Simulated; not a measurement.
Ti:

```xyz
1
Lattice="0.0000 2.0300 2.0300 2.0300 0.0000 2.0300 2.0300 2.0300 0.0000" Properties=species:S:1:pos:R:3 pbc="T T T"
Ti    0.0000    0.0000    0.0000
```

This isn't the form of Ti at room conditions, which is hcp.

Base run:

| Property | Result |
| --- | --- |
| Program | unnamed code |
| Functional | r2SCAN |
| Potentials or basis | all-electron LAPW, scalar-relativistic |
| Cutoff | 225 eV (chosen from the basis error) |
| Basis error allowed | 0.001 eV/atom |
| k mesh | 11 × 11 × 11 |
| Occupations | fermi-dirac, width 0.05 eV |
| Spin | no spin polarisation |

Its results: pressure 4.3 GPa.

Task: The run is repeated on the same cell with these changes: functional from r2SCAN to PBEsol. What comes out?

Result: Pressure -0.5 GPa.

Wall times: PBEsol band structure, 3.8 s; r2SCAN band structure, 4.4 s. They ran on one thread of AMD EPYC 7R13 (Zen 3). This isn't a like-for-like benchmark. The hosts were shared, and the program was a development build.
